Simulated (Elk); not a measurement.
# Ge: equation of state with LDA

**The experiment to reproduce.**

“Sub-monolayer structures of Ag overlayers on Ge(111): experimental observations and first-principles study”, 2019, arxiv:1908.00180 quotes, for a bulk crystal of Ge: bulk modulus 75.8 GPa.

Ge:

```xyz
2
Lattice="0.0000 2.8289 2.8289 2.8289 0.0000 2.8289 2.8289 2.8289 0.0000" Properties=species:S:1:pos:R:3 pbc="T T T"
Ge    4.2434    4.2434    4.2434
Ge    2.8289    2.8289    2.8289
```

```yaml
Program: Elk 11.2.3 (patched build)
Task: equation of state
Functional: LDA
Potentials_or_basis: APW+lo converged
rgkmax: 10
k_mesh: 8 × 8 × 8
Occupations: fermi-dirac, width 0.05 eV
Spin: no spin polarisation
```

```json
{"Equilibrium volume": "22.22 Å³/atom", "Bulk modulus": "70 GPa", "Pressure derivative of the bulk modulus": "4.3"}
```

Energy against volume, from the lowest point:
| volume (Å³/atom) | energy (meV/atom) |
| --- | --- |
| 21.281 | 9.42 |
| 21.733 | 2.39 |
| 22.186 | 0.00 |
| 22.639 | 1.61 |
| 23.092 | 6.88 |
| 23.545 | 15.48 |
| 23.997 | 27.02 |

All runs of the series together: 4.9 min on 2 threads of AMD EPYC 7R13 Processor (Zen 3), with other jobs on the host.

Against the measured bulk modulus of Ge, 75.8 GPa (quoted in “Sub-monolayer structures of Ag overlayers on Ge(111): experimental observations and first-principles study”, 2019, arxiv:1908.00180), the calculated 70 GPa is off by -7.5 %. The fit is for a static lattice scaled at fixed shape and fixed fractional positions. The cell as given is a measured one (22.64 Å³/atom); LDA puts the equilibrium volume -1.8 % from it, thermal expansion not counted.
